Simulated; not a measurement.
**FeSb: the effect of screening**

FeSb:

```
Sb Fe
1.0
     4.06000    0.00000    0.00000
    -2.03000    3.51606    0.00000
     0.00000    0.00000    5.13000
Sb Fe
2 2
Cartesian
  2.0300 1.1720 3.8475
  0.0000 2.3440 1.2825
  0.0000 0.0000 2.5650
  0.0000 0.0000 0.0000
```

Alike in all runs:

| Property | Result |
| --- | --- |
| Program | unnamed code |
| Task | single point |
| Functional | HSE06 form with a typed share of exact exchange |
| Potentials or basis | built-in PAW |
| Cutoff | 420 eV |
| Density cutoff | 1680 eV |
| k mesh | 4 × 4 × 3 |
| Occupations | fermi-dirac, width 0.05 eV |
| Spin | collinear spin, ferromagnetic start |
| Starting moments | [0.0, 0.0, 3.0, 3.0] μB |
| Screening (1/Å) | 0.2 |
| Share of exact exchange | 0.25 |

Problem. One run gave: moment 5.71 μB. Which screening did it use?
A. 0.15
B. 0.6
C. 0.4
D. 0.1
E. 0.2

Solution. C.

| screening | moment (μB) |
| --- | --- |
| 0.4 | 5.71 |
| 0.6 | 5.46 |
| 0.1 | 4.89 |
| 0.15 | 5.96 |
| 0.2 | 5.95 |

Caveats: all runs use coarse meshes; the magnetic or orbital state may not be the lowest; only a ferromagnetic start was run, and an antiferromagnetic order may lie lower in energy.

Not every run made on this cell is shown here.

Run times: 5 timed runs behind this (inputs of 4 atoms) took 72 s to 2.3 min of wall time each (median 2 min), on 2 threads of Intel Xeon at 2.7 GHz. Launch command: `dft run input.yaml --threads 2 --pin off --max-ram 5632MiB --backend cpu --events-out ev --progress --plain --runs-dir out`. The hosts were shared with other jobs. The program was a development build.
